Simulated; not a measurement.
# CO2: a single-point run

The task is a single point on CO2 that gives the gradients at the nuclei.

Program: an electronic-structure code. Level of theory: DFT, PBE, plane-wave PAW, default files, scalar-relativistic. These are calculated values, not measurements.

### 1 The starting structure

It takes space group Pa-3 (No. 205, cubic). Conventional cell: a = 5.494 Å, b = 5.494 Å, c = 5.494 Å, α = 90.00°, β = 90.00°, γ = 90.00°. C (site symmetry -3) is surrounded by 2 O at 1.15 Å. Around O (site symmetry 3) lie 1 C at 1.15 Å.

Structure file:

```
CELL_PARAMETERS angstrom
5.49420 0.00000 0.00000
0.00000 5.49420 0.00000
0.00000 0.00000 5.49420
ATOMIC_POSITIONS crystal
C 0.00000 0.00000 0.00000
C 0.50000 0.00000 0.50000
C 0.50000 0.50000 0.00000
C 0.00000 0.50000 0.50000
O 0.12070 0.12070 0.12070
O 0.37930 0.87930 0.62070
O 0.62070 0.37930 0.87930
O 0.87930 0.62070 0.37930
O 0.87930 0.87930 0.87930
O 0.62070 0.12070 0.37930
O 0.37930 0.62070 0.12070
O 0.12070 0.37930 0.62070
```

### 2 Running it

Input file input.yaml:

```yaml
crystal:
  lattice:
    - [5.4942, 0.0, 0.0]
    - [0.0, 5.4942, 0.0]
    - [0.0, 0.0, 5.4942]
  atoms:
    - { symbol: C, position: [0.0, 0.0, 0.0] }
    - { symbol: C, position: [0.5, 0.0, 0.5] }
    - { symbol: C, position: [0.5, 0.5, 0.0] }
    - { symbol: C, position: [0.0, 0.5, 0.5] }
    - { symbol: O, position: [0.1207, 0.1207, 0.1207] }
    - { symbol: O, position: [0.3793, 0.8793, 0.6207] }
    - { symbol: O, position: [0.6207, 0.3793, 0.8793] }
    - { symbol: O, position: [0.8793, 0.6207, 0.3793] }
    - { symbol: O, position: [0.8793, 0.8793, 0.8793] }
    - { symbol: O, position: [0.6207, 0.1207, 0.3793] }
    - { symbol: O, position: [0.3793, 0.6207, 0.1207] }
    - { symbol: O, position: [0.1207, 0.3793, 0.6207] }
kpoints:
  mp_grid: { grid: [5, 5, 5] }
scf:
  occupations: { method: fermi_dirac, width: 0.02 }
  mixing: { algorithm: broyden, beta: 1.0, ndim: 1, preconditioner: none }
  max_iter: 80
hamiltonian:
  xc: pbe
  pseudopotentials: { kind: paw }
output:
  forces: true
  stress: true
  populations: true
  efg: { quadrupole_moments_barn: { O: -0.02558 }, contact_densities: true }
```

On the command line:

```
$ dft run input.yaml --threads 1 --pin off --max-ram 2560MiB --backend cpu --events-out ev --progress --plain --runs-dir out
```

**Question.** How will this run end, and is anything wrong with its input?

This run ends as converged. It gives a largest force of 2.1 eV/Å, which is large; a structure far from rest gives such values too, whatever the setting.

In the input, scf.mixing.algorithm is broyden; scf.mixing.beta is 1.0; scf.mixing.ndim is 1; scf.mixing.preconditioner is none. The risk: mixing too aggressive. Here it converged all the same; such a setting changes the road, not the converged state. Several mixing settings were changed at once, so this run can't tell how much each is to blame.

The test: delete scf.mixing.algorithm, scf.mixing.beta, scf.mixing.ndim and scf.mixing.preconditioner (the default then holds).

Of two timed runs behind this (inputs of 12 atoms), the shorter took 7 s of wall time and the longer 8.6 s, on one thread of Arm Neoverse V2. The hosts were shared with other jobs. The program was a development build.
